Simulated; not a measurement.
BP: moving P off its site

BP, F-43m, a = 4.538 Å (as given, not relaxed at this level: -0.2 GPa). The program: r2SCAN, PAW, 500 eV, Γ-centred 6×6×6 mesh on 8 atoms, Gaussian smearing 0.05 eV; no spin polarisation.

```
B P
1.0
     4.53800    0.00000    0.00000
     0.00000   -4.53800    0.00000
     0.00000    0.00000   -4.53800
B P
4 4
Direct
  0.00000 0.50000 0.50000
  0.50000 0.00000 0.50000
  0.50000 0.50000 0.00000
  0.00000 0.00000 0.00000
  0.75000 0.75000 0.75000
  0.25000 0.25000 0.75000
  0.25000 0.75000 0.25000
  0.75000 0.25000 0.25000
```

Atom 5 (P) moves by x along the unit vector (0.577, 0.577, 0.577), with its periodic images; all else is held. y is the free energy of the cell over the start, F the force along the path summed over the moved atoms.

| x (Å) | y (meV) | F (eV/Å) |
| --- | --- | --- |
| -0.3000 | ? | ? |
| -0.2250 | 500.5 | 4.05 |
| -0.1500 | 235.7 | 2.97 |
| -0.0750 | 62.3 | 1.62 |
| 0.0000 | 0.0 | 0.00 |
| 0.0750 | 69.7 | -1.91 |
| 0.1500 | 296.0 | -4.19 |
| 0.2250 | 710.0 | -6.94 |
| 0.2625 | 999.7 | -8.54 |
| 0.3000 | 1352.9 | -10.33 |

**Question.** Fit y = c2 x² + c3 x³ + c4 x⁴ to the energies of the other rows, give the force constant, and predict energy and force of the missing row.

**Answer.** Least squares on the rows shown. y = 11593 x² + 9197.5 x³ + 7450.5 x⁴. The force constant is 2 c2 = 23.2 eV/Å² (for all images moving together, not for a lone atom). The force −dy/dx at the missing row is 5.28 eV/Å (computed 4.87). At x = -0.3000 the fit asked for gives 855.4 meV. The run gave 836.8 meV, so the fit is 18.6 meV too high, 1.4 % of the span of the series, against an rms of 1.0 meV on the fitted rows. The row lies outside the fitted range. With a term in x⁵ added, a fit to the same known rows predicts 834.5 meV, so most of the miss is curvature that the known rows already hold.

Time and hardware: 10 of the runs behind this (r2SCAN single point; inputs of 8 atoms) took 12 to 19 s of wall time each (median 15 s), on 2 threads of Intel Xeon at 2.5 GHz (Skylake/Cascade Lake). Launch command: `dft run input.yaml --threads 2 --pin off --max-ram 5120MiB --backend cpu --events-out ev --progress --plain --runs-dir out`. The hosts were shared, so the times are rough. The program was a development build.
